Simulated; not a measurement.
NaYbSe2:

```
Yb Se Na
1.0
     2.02840    1.17110    6.92400
    -2.02840    1.17110    6.92400
     0.00000   -2.34219    6.92400
Yb Se Na
1 2 1
Direct
  0.50000 0.50000 0.50000
  0.75762 0.75762 0.75762
  0.24238 0.24238 0.24238
  0.00000 0.00000 0.00000
```

| Property | Result |
| --- | --- |
| Program | unnamed code |
| Task | relaxation of cell and atoms |
| Functional | PBE |
| Dispersion | D4 |
| Potentials or basis | built-in PAW |
| Cutoff | 420 eV (not typed: the program's choice for these potentials) |
| k mesh | 8 × 8 × 8 |
| Occupations | fermi-dirac, width 0.05 eV |
| Spin | collinear spin, ferromagnetic start |
| Starting moments | [1.0, 0.0, 0.0, 0.0] μB |

At the start: volume 24.67 Å³/atom.

Question: How do energy, volume and symmetry change on relaxing?

Answer: It ends after 5 steps; space group R-3m (No. 166, to 0.05 Å); moment 0.57 μB per cell.

Step by step:
```
step  energy change (eV)  largest force (eV/Å)  volume (Å³)
   1              0.0000                0.2407        98.69
   2             -0.0094                0.0205        99.04
   3             -0.0099                0.0000        98.86
   4             -0.0100                0.0014        98.69
   5             -0.0100                0.0014        98.69
```

Final structure:
```
Yb Se Na
1.0
     2.03892    1.17717    6.85318
    -2.03892    1.17717    6.85318
     0.00000   -2.35435    6.85318
Yb Se Na
1 2 1
Direct
  0.50000 0.50000 0.50000
  0.75581 0.75581 0.75581
  0.24419 0.24419 0.24419
  0.00000 0.00000 0.00000
```

Caveat: the plane-wave basis is chosen anew once the cell has moved, so the energies of steps on either side of that aren't comparable; without U or exact exchange the f levels are misplaced, which can close gaps and shift moments and volumes.

Run time: the PBE+D4 cell relaxation behind this (4 atoms in its input) took 1.9 min on 2 threads of Intel Xeon Platinum 8175M (Skylake/Cascade Lake), with a peak memory of 0.74 GiB. Command: `dft run input.yaml --threads 2 --pin off --max-ram 5632MiB --backend cpu --events-out ev --progress --plain --runs-dir out`. The host was shared, and the program was a development build.
